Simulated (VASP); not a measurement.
# FeSi2 (Linzhiite) (P4/mmm) in VASP: notebook, part 2 of 2

VASP 6.6.1.

## (7) Equation of state, r2SCAN, collinear spin, ferromagnetic start, 12.68 Å³/atom

Contents of INCAR:

```
PREC     = Accurate       # precision mode
ENCUT    = 700            # plane-wave cutoff, eV
EDIFF    = 1E-6           # SCF threshold, eV
ISMEAR   = 1              # smearing method
SIGMA    = 0.15           # smearing width, eV
LREAL    = False          # projectors in reciprocal space
LASPH    = True           # aspherical terms in the spheres
NELM     = 100            # most SCF steps
ALGO     = Normal         # electronic algorithm
ISIF     = 2              # what is computed and relaxed
LWAVE    = False          # write WAVECAR
LCHARG   = False          # write CHGCAR
ISPIN    = 2              # spin polarisation
MAGMOM   = 3 0 0          # initial moments
LORBIT   = 11             # projections on sites
LMAXMIX  = 4              # l up to which the mixer works
METAGGA  = R2SCAN         # meta-GGA
LMIXTAU  = True         
ADDGRID  = False
```

Contents of KPOINTS:

```
regular mesh
0
Gamma
  7 7 4
```

Contents of POSCAR:

```
FeSi2
1.0
    2.7105759858      0.0000000000      0.0000000000
    0.0000000000      2.7105759858      0.0000000000
    0.0000000000      0.0000000000      5.1787755794
Fe Si
1 2
Direct
    0.0000000000      0.0000000000      0.0000000000
    0.5000000000      0.5000000000      0.7300000000
    0.5000000000      0.5000000000      0.2700000000
```

Launch:

```
$ cat potpaw_PBE.64/Fe/POTCAR potpaw_PBE.64/Si/POTCAR > POTCAR
$ mpirun -np 1 vasp_std > vasp.out
```

Hardware: 1 thread of AMD EPYC 9R45 (Zen 5), shared host.

The run converged, but some of its settings lie outside the range that counts as converged, so its numbers aren't taken as properties of the crystal.

Results:

```
Free energy                                           : -32.5339 eV
Pressure                                              : -6.3 GPa
Largest force                                         : 0.014 eV/Å
Band gap on the k mesh                                : none (metal or under the smearing width)
Net moment                                            : 0.21 μB per cell
Site moments                                          : Fe +0.25; Si -0.01 μB
Valence electrons inside the program's atomic spheres : Fe 7.80; Si 1.61
```

Caveat: the PAW data sets were made with another functional, which shifts forces and pressure a little.

## (8) Equation of state, r2SCAN, collinear spin, ferromagnetic start, 11.94 Å³/atom

INCAR: that of step 7 with these lines changed.

```diff
@@ -1,3 +1,3 @@
 PREC     = Accurate       # precision mode
-ENCUT    = 700            # plane-wave cutoff, eV
+ENCUT    = 300            # plane-wave cutoff, eV
 EDIFF    = 1E-6           # SCF threshold, eV
```

Contents of KPOINTS:

```
regular mesh
0
Gamma
  11 11 6
```

Contents of POSCAR:

```
FeSi2
1.0
    2.6568870352      0.0000000000      0.0000000000
    0.0000000000      2.6568870352      0.0000000000
    0.0000000000      0.0000000000      5.0761984785
Fe Si
1 2
Direct
    0.0000000000      0.0000000000      0.0000000000
    0.5000000000      0.5000000000      0.7300000000
    0.5000000000      0.5000000000      0.2700000000
```

Launch:

```
$ cat potpaw_PBE.64/Fe/POTCAR potpaw_PBE.64/Si/POTCAR > POTCAR
$ mpirun -np 1 vasp_std > vasp.out
```

Hardware: 1 thread of AMD EPYC 9R45 (Zen 5), shared host.

These settings aren't checked as converged: the numbers below hold their error.

What came out:

```
Free energy                                           : -32.5300 eV
Largest force                                         : 0.324 eV/Å
Band gap on the k mesh                                : none (metal or under the smearing width)
Net moment                                            : 0.18 μB per cell
Site moments                                          : Fe +0.20; Si -0.01 μB
Valence electrons inside the program's atomic spheres : Fe 7.97; Si 1.66
```

Caveat: the cutoff is under 1.25 times the usual one of these potentials, so pressure, stress and relaxed cells hold a basis-set (Pulay) error; the PAW data sets were made with another functional, which shifts forces and pressure a little.

## (9) Equation of state, r2SCAN, collinear spin, ferromagnetic start, 12.68 Å³/atom

INCAR is that of step 8.

KPOINTS is that of step 8.

Contents of POSCAR:

```
FeSi2
1.0
    2.7105759858      0.0000000000      0.0000000000
    0.0000000000      2.7105759858      0.0000000000
    0.0000000000      0.0000000000      5.1787755794
Fe Si
1 2
Direct
    0.0000000000      0.0000000000      0.0000000000
    0.5000000000      0.5000000000      0.7300000000
    0.5000000000      0.5000000000      0.2700000000
```

Potentials or basis: VASP PAW PBE potentials, release 64 (Fe, Si).

Launch:

```
$ cat potpaw_PBE.64/Fe/POTCAR potpaw_PBE.64/Si/POTCAR > POTCAR
$ mpirun -np 1 vasp_std > vasp.out
```

Hardware: 1 thread of AMD EPYC 9R45 (Zen 5), shared host.

The run converged, but some of its settings lie outside the range that counts as converged, so its numbers aren't taken as properties of the crystal.

What came out:

| Quantity | Value |
| --- | --- |
| Free energy | -32.5243 eV |
| Largest force | 0.016 eV/Å |
| Band gap on the k mesh | none (metal or under the smearing width) |
| Net moment | 0.18 μB per cell |
| Site moments | Fe +0.22; Si -0.01 μB |
| Valence electrons inside the program's atomic spheres | Fe 7.79; Si 1.62 |

Caveat: the cutoff is under 1.25 times the usual one of these potentials, so pressure, stress and relaxed cells hold a basis-set (Pulay) error; the PAW data sets were made with another functional, which shifts forces and pressure a little.

## (10) Equation of state, r2SCAN, collinear spin, ferromagnetic start, 11.94 Å³/atom

INCAR: that of step 9 with these lines changed.

```diff
@@ -1,3 +1,3 @@
 PREC     = Accurate       # precision mode
-ENCUT    = 300            # plane-wave cutoff, eV
+ENCUT    = 450            # plane-wave cutoff, eV
 EDIFF    = 1E-6           # SCF threshold, eV
```

Contents of KPOINTS:

```
regular mesh
0
Gamma
  9 9 5
```

Contents of POSCAR:

```
FeSi2
1.0
    2.6568870352      0.0000000000      0.0000000000
    0.0000000000      2.6568870352      0.0000000000
    0.0000000000      0.0000000000      5.0761984785
Fe Si
1 2
Direct
    0.0000000000      0.0000000000      0.0000000000
    0.5000000000      0.5000000000      0.7300000000
    0.5000000000      0.5000000000      0.2700000000
```

Launch:

```
$ cat potpaw_PBE.64/Fe/POTCAR potpaw_PBE.64/Si/POTCAR > POTCAR
$ mpirun -np 1 vasp_std > vasp.out
```

These settings aren't checked as converged: the numbers below hold their error.

What came out:

```yaml
Free_energy: -32.5454 eV
Pressure: 5.5 GPa
Largest_force: 0.395 eV/Å
Band_gap_on_the_k_mesh: none (metal or under the smearing width)
Net_moment: 0.10 μB per cell
Site_moments: Fe +0.12; Si -0.00 μB
Valence_electrons_inside_the_program's_atomic_spheres: Fe 7.98; Si 1.65
```

Caveat: the PAW data sets were made with another functional, which shifts forces and pressure a little.

## (11) Equation of state, r2SCAN, collinear spin, ferromagnetic start, 12.68 Å³/atom

INCAR is that of step 10.

KPOINTS is that of step 10.

Contents of POSCAR:

```
FeSi2
1.0
    2.7105759858      0.0000000000      0.0000000000
    0.0000000000      2.7105759858      0.0000000000
    0.0000000000      0.0000000000      5.1787755794
Fe Si
1 2
Direct
    0.0000000000      0.0000000000      0.0000000000
    0.5000000000      0.5000000000      0.7300000000
    0.5000000000      0.5000000000      0.2700000000
```

Launch:

```
$ cat potpaw_PBE.64/Fe/POTCAR potpaw_PBE.64/Si/POTCAR > POTCAR
$ mpirun -np 1 vasp_std > vasp.out
```

These settings aren't checked as converged: the numbers below hold their error.

Results:

```yaml
Free_energy: -32.5334 eV
Pressure: -6.7 GPa
Largest_force: 0.055 eV/Å
Band_gap_on_the_k_mesh: none (metal or under the smearing width)
Net_moment: 0.13 μB per cell
Site_moments: Fe +0.15; Si -0.01 μB
Valence_electrons_inside_the_program's_atomic_spheres: Fe 7.80; Si 1.61
```

Caveat: the PAW data sets were made with another functional, which shifts forces and pressure a little.

## (12) Equation of state, r2SCAN, collinear spin, ferromagnetic start, 11.94 Å³/atom

INCAR: that of step 11 with these lines changed.

```diff
@@ -4,3 +4,3 @@
 ISMEAR   = 1              # smearing method
-SIGMA    = 0.15           # smearing width, eV
+SIGMA    = 0.4            # smearing width, eV
 LREAL    = False          # projectors in reciprocal space
```

KPOINTS is that of step 11.

Contents of POSCAR:

```
FeSi2
1.0
    2.6568870352      0.0000000000      0.0000000000
    0.0000000000      2.6568870352      0.0000000000
    0.0000000000      0.0000000000      5.0761984785
Fe Si
1 2
Direct
    0.0000000000      0.0000000000      0.0000000000
    0.5000000000      0.5000000000      0.7300000000
    0.5000000000      0.5000000000      0.2700000000
```

Potentials or basis: VASP PAW PBE potentials, release 64 (Fe, Si).

Launch:

```
$ cat potpaw_PBE.64/Fe/POTCAR potpaw_PBE.64/Si/POTCAR > POTCAR
$ mpirun -np 1 vasp_std > vasp.out
```

Hardware: 1 thread of AMD EPYC 9R45 (Zen 5), shared host.

The run converged, but some of its settings lie outside the range that counts as converged, so its numbers aren't taken as properties of the crystal.

What came out:

```
Free energy                                           : -32.5423 eV
Pressure                                              : 5.5 GPa
Largest force                                         : 0.380 eV/Å
Band gap on the k mesh                                : none (metal or under the smearing width)
Net moment                                            : 0.11 μB per cell
Site moments                                          : Fe +0.13; Si -0.00 μB
Valence electrons inside the program's atomic spheres : Fe 7.99; Si 1.65
```

Caveat: the PAW data sets were made with another functional, which shifts forces and pressure a little.

## (13) Equation of state, r2SCAN, collinear spin, ferromagnetic start, 12.68 Å³/atom

INCAR is that of step 12.

KPOINTS is that of step 12.

Contents of POSCAR:

```
FeSi2
1.0
    2.7105759858      0.0000000000      0.0000000000
    0.0000000000      2.7105759858      0.0000000000
    0.0000000000      0.0000000000      5.1787755794
Fe Si
1 2
Direct
    0.0000000000      0.0000000000      0.0000000000
    0.5000000000      0.5000000000      0.7300000000
    0.5000000000      0.5000000000      0.2700000000
```

Launch:

```
$ cat potpaw_PBE.64/Fe/POTCAR potpaw_PBE.64/Si/POTCAR > POTCAR
$ mpirun -np 1 vasp_std > vasp.out
```

These settings aren't checked as converged: the numbers below hold their error.

What came out:

- Free energy: -32.5316 eV
- Pressure: -6.5 GPa
- Largest force: 0.019 eV/Å
- Band gap on the k mesh: none (metal or under the smearing width)
- Net moment: 0.17 μB per cell
- Site moments: Fe +0.21; Si -0.01 μB
- Valence electrons inside the program's atomic spheres: Fe 7.80; Si 1.61

Caveat: the PAW data sets were made with another functional, which shifts forces and pressure a little.

## (14) Equation of state, r2SCAN, collinear spin, ferromagnetic start, 11.94 Å³/atom

INCAR: that of step 13 with these lines changed.

```diff
@@ -4,3 +4,3 @@
 ISMEAR   = 1              # smearing method
-SIGMA    = 0.4            # smearing width, eV
+SIGMA    = 0.2            # smearing width, eV
 LREAL    = False          # projectors in reciprocal space
```

KPOINTS is that of step 13.

Contents of POSCAR:

```
FeSi2
1.0
    2.6568870352      0.0000000000      0.0000000000
    0.0000000000      2.6568870352      0.0000000000
    0.0000000000      0.0000000000      5.0761984785
Fe Si
1 2
Direct
    0.0000000000      0.0000000000      0.0000000000
    0.5000000000      0.5000000000      0.7300000000
    0.5000000000      0.5000000000      0.2700000000
```

Launch:

```
$ cat potpaw_PBE.64/Fe/POTCAR potpaw_PBE.64/Si/POTCAR > POTCAR
$ mpirun -np 1 vasp_std > vasp.out
```

The run converged, but some of its settings lie outside the range that counts as converged, so its numbers aren't taken as properties of the crystal.

What came out:

| Property | Result |
| --- | --- |
| Free energy | -32.5454 eV |
| Pressure | 5.5 GPa |
| Largest force | 0.393 eV/Å |
| Band gap on the k mesh | none (metal or under the smearing width) |
| Net moment | 0.10 μB per cell |
| Site moments | Fe +0.12; Si -0.00 μB |
| Valence electrons inside the program's atomic spheres | Fe 7.98; Si 1.65 |

Caveat: the PAW data sets were made with another functional, which shifts forces and pressure a little.

## (15) Equation of state, r2SCAN, collinear spin, ferromagnetic start, 12.68 Å³/atom

INCAR is that of step 14.

KPOINTS is that of step 14.

Contents of POSCAR:

```
FeSi2
1.0
    2.7105759858      0.0000000000      0.0000000000
    0.0000000000      2.7105759858      0.0000000000
    0.0000000000      0.0000000000      5.1787755794
Fe Si
1 2
Direct
    0.0000000000      0.0000000000      0.0000000000
    0.5000000000      0.5000000000      0.7300000000
    0.5000000000      0.5000000000      0.2700000000
```

Potentials or basis: VASP PAW PBE potentials, release 64 (Fe, Si).

Launch:

```
$ cat potpaw_PBE.64/Fe/POTCAR potpaw_PBE.64/Si/POTCAR > POTCAR
$ mpirun -np 1 vasp_std > vasp.out
```

The run converged, but some of its settings lie outside the range that counts as converged, so its numbers aren't taken as properties of the crystal.

What came out:

| Item | Value |
| --- | --- |
| Free energy | -32.5334 eV |
| Pressure | -6.7 GPa |
| Largest force | 0.051 eV/Å |
| Band gap on the k mesh | none (metal or under the smearing width) |
| Net moment | 0.13 μB per cell |
| Site moments | Fe +0.16; Si -0.01 μB |
| Valence electrons inside the program's atomic spheres | Fe 7.80; Si 1.61 |

Caveat: the PAW data sets were made with another functional, which shifts forces and pressure a little.

## (16) Equation of state, r2SCAN, collinear spin, ferromagnetic start, 11.94 Å³/atom

INCAR: that of step 15 with these lines changed.

```diff
@@ -4,3 +4,3 @@
 ISMEAR   = 1              # smearing method
-SIGMA    = 0.2            # smearing width, eV
+SIGMA    = 0.1            # smearing width, eV
 LREAL    = False          # projectors in reciprocal space
```

KPOINTS is that of step 15.

Contents of POSCAR:

```
FeSi2
1.0
    2.6568870352      0.0000000000      0.0000000000
    0.0000000000      2.6568870352      0.0000000000
    0.0000000000      0.0000000000      5.0761984785
Fe Si
1 2
Direct
    0.0000000000      0.0000000000      0.0000000000
    0.5000000000      0.5000000000      0.7300000000
    0.5000000000      0.5000000000      0.2700000000
```

Launch:

```
$ cat potpaw_PBE.64/Fe/POTCAR potpaw_PBE.64/Si/POTCAR > POTCAR
$ mpirun -np 1 vasp_std > vasp.out
```

The run converged, but some of its settings lie outside the range that counts as converged, so its numbers aren't taken as properties of the crystal.

Results:

```
Free energy                                           : -32.5452 eV
Pressure                                              : 5.5 GPa
Largest force                                         : 0.393 eV/Å
Band gap on the k mesh                                : none (metal or under the smearing width)
Net moment                                            : 0.10 μB per cell
Site moments                                          : Fe +0.11; Si -0.00 μB
Valence electrons inside the program's atomic spheres : Fe 7.98; Si 1.65
```

Caveat: the PAW data sets were made with another functional, which shifts forces and pressure a little.

## (17) Equation of state, r2SCAN, collinear spin, ferromagnetic start, 12.68 Å³/atom

INCAR is that of step 16.

KPOINTS is that of step 16.

Contents of POSCAR:

```
FeSi2
1.0
    2.7105759858      0.0000000000      0.0000000000
    0.0000000000      2.7105759858      0.0000000000
    0.0000000000      0.0000000000      5.1787755794
Fe Si
1 2
Direct
    0.0000000000      0.0000000000      0.0000000000
    0.5000000000      0.5000000000      0.7300000000
    0.5000000000      0.5000000000      0.2700000000
```

Launch:

```
$ cat potpaw_PBE.64/Fe/POTCAR potpaw_PBE.64/Si/POTCAR > POTCAR
$ mpirun -np 1 vasp_std > vasp.out
```

The run converged, but some of its settings lie outside the range that counts as converged, so its numbers aren't taken as properties of the crystal.

What came out:

```
Free energy                                           : -32.5329 eV
Pressure                                              : -6.7 GPa
Largest force                                         : 0.063 eV/Å
Band gap on the k mesh                                : none (metal or under the smearing width)
Net moment                                            : 0.12 μB per cell
Site moments                                          : Fe +0.14; Si -0.00 μB
Valence electrons inside the program's atomic spheres : Fe 7.80; Si 1.61
```

Caveat: the PAW data sets were made with another functional, which shifts forces and pressure a little.

## (18) Equation of state, r2SCAN, collinear spin, ferromagnetic start, 11.94 Å³/atom

INCAR: that of step 17 with these lines changed.

```diff
@@ -4,3 +4,3 @@
 ISMEAR   = 1              # smearing method
-SIGMA    = 0.1            # smearing width, eV
+SIGMA    = 0.05           # smearing width, eV
 LREAL    = False          # projectors in reciprocal space
```

KPOINTS is that of step 17.

Contents of POSCAR:

```
FeSi2
1.0
    2.6568870352      0.0000000000      0.0000000000
    0.0000000000      2.6568870352      0.0000000000
    0.0000000000      0.0000000000      5.0761984785
Fe Si
1 2
Direct
    0.0000000000      0.0000000000      0.0000000000
    0.5000000000      0.5000000000      0.7300000000
    0.5000000000      0.5000000000      0.2700000000
```

Potentials or basis: VASP PAW PBE potentials, release 64 (Fe, Si).

Launch:

```
$ cat potpaw_PBE.64/Fe/POTCAR potpaw_PBE.64/Si/POTCAR > POTCAR
$ mpirun -np 1 vasp_std > vasp.out
```

Hardware: 1 thread of AMD EPYC 9R45 (Zen 5), shared host.

These settings aren't checked as converged: the numbers below hold their error.

What came out:

| Property | Result |
| --- | --- |
| Free energy | -32.5450 eV |
| Pressure | 5.5 GPa |
| Largest force | 0.386 eV/Å |
| Band gap on the k mesh | none (metal or under the smearing width) |
| Net moment | 0.10 μB per cell |
| Site moments | Fe +0.11; Si -0.00 μB |
| Valence electrons inside the program's atomic spheres | Fe 7.98; Si 1.65 |

Caveat: the PAW data sets were made with another functional, which shifts forces and pressure a little.
